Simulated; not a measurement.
## TiGa: what symmetry allows forces and stress to be

```xyz
2
Lattice="2.7960 0.0000 0.0000 0.0000 2.7960 0.0000 0.0000 0.0000 3.9529" Properties=species:S:1:pos:R:3 pbc="T T T"
Ti    1.3980    1.3980    1.9764
Ga    0.0000    0.0000    0.0900
```

Method: DFT PBE, scalar-relativistic, plane waves, PAW.

Plane waves to 420 eV, a k mesh through Γ of 14×14×10 on the computed 2-atom cell and Gaussian smearing (0.10 eV); no spin polarisation.

This distorted cell has space group P4mm, with 8 operations.

Task: Without a calculation: in which directions can each atom feel a force?

Result: A force must be left unchanged by every operation that keeps its atom in place, so it lies in the space that those operations leave fixed. Atoms that the group maps onto each other feel forces of one size.
| atom | site symmetry | operations at the site | equivalent to atom | allowed force (Cartesian) |
| --- | --- | --- | --- | --- |
| Ti1 | 4mm | 8 | 1 | along (0.00, 0.00, 1.00) |
| Ga2 | 4mm | 8 | 2 | along (0.00, 0.00, 1.00) |

That leaves 2 independent force components of 6, tied by 1 condition that the forces sum to zero, so 1 remains. A relaxation in this cell that keeps the symmetry moves the atoms in these directions alone.

Task: And the stress tensor?

Result: It must be invariant under the point group, which leaves 2 independent components: yz, xz, xy vanish; xx = yy.

Task: Do the computed values obey this?

Result: Yes. Forces (eV/Å):
```
Ti1  0.000  0.000  0.670
Ga2  0.000  0.000 -0.670
```

Stress (GPa, compression positive, xx yy zz yz xz xy): 2.91 2.91 2.81 0.00 0.00 0.00. The program imposes the same operations on density, forces and stress, so this confirms the analysis and is no independent test of the calculation.

Run time: the PBE single point behind this (2 atoms in its input) took 3.6 s (wall time) on one thread (processor not recorded). The program was a development build.
